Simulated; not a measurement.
These are results of DFT PBE, scalar-relativistic, plane waves, PAW, not measurements. Settings: cutoff 420 eV, Γ-centred meshes spaced at most about 0.3 Å⁻¹, and about 0.25 Å⁻¹ or finer for metals (2π included), Gaussian smearing. Cells run with spin keep no moment; the others have no spin polarisation.

All energies are static (0 K, no zero-point motion).

Two relaxed structures of Mo2SeS3:

A.

Space group I4/mmm (No. 139). a = 3.691 Å, b = 3.691 Å, c = 22.561 Å, α = 90.00°, β = 90.00°, γ = 90.00°
```csv
atom,site,symmetry,x,y,z
Mo,4d,-4m2,0.0000,0.5000,0.2500
Se,2a,4/mmm,0.0000,0.0000,0.0000
S,4e,4mm,0.0000,0.0000,0.3221
S,2b,4/mmm,0.5000,0.5000,0.0000
```

B.

Space group P4mm (No. 99). a = 4.974 Å, b = 4.974 Å, c = 4.648 Å, α = 90.00°, β = 90.00°, γ = 90.00°
```csv
atom,site,symmetry,x,y,z
Mo,2c,2mm.,0.5000,0.0000,0.3184
Se,1a,4mm,0.0000,0.0000,0.1430
S,1b,4mm,0.5000,0.5000,0.2987
S,2c,2mm.,0.5000,0.0000,0.7959
```

Problem. Which is lower in energy, and by how much?

Solution. A is lower, by 6 meV/atom. A has space group I4/mmm (No. 139), 25.6 Å³/atom and no gap on its mesh; B has space group P4mm (No. 99), 19.2 Å³/atom and no gap. Counting S or Se atoms around Mo (for each partner element, those within 1.25 times its shortest distance or 1.15 times the sum of covalent radii, where it is the nearest in units of that sum or under 1.3), A has Mo 4 and B has Mo 6. In A, Mo has 4 S at 2.46 Å and 4 Mo at 2.61 Å; Se has 4 S at 2.61 Å; around S on a site of symmetry 4mm lie 4 Mo at 2.46 Å; 1 more site not described. In B, around Mo lie 1 S at 2.22 Å, 3 S at 2.43–2.49 Å and 2 Se at 2.62 Å; Se has 4 Mo at 2.62 Å and 4 S at 2.96 Å; around S on a site of symmetry 4mm lie 4 Mo at 2.49 Å; 1 more site not described. Both come from invented guesses. The lowest form computed isn't among them: it has space group P3m1 (No. 156), 22.1 Å³/atom, is reached from a Materials Project cell and lies 0.74 eV/atom below the best shown.

For metals, differences of a few meV/atom aren't resolved. No dispersion correction is applied, so the spacing and binding between layers, chains or molecules are poorly described (I4/mmm), and this can change margins and order among such cells. Cells relaxed within their symmetry can be saddle points. Some structure types and database cells were kept out of the candidates from the start, so a known form may be missing.
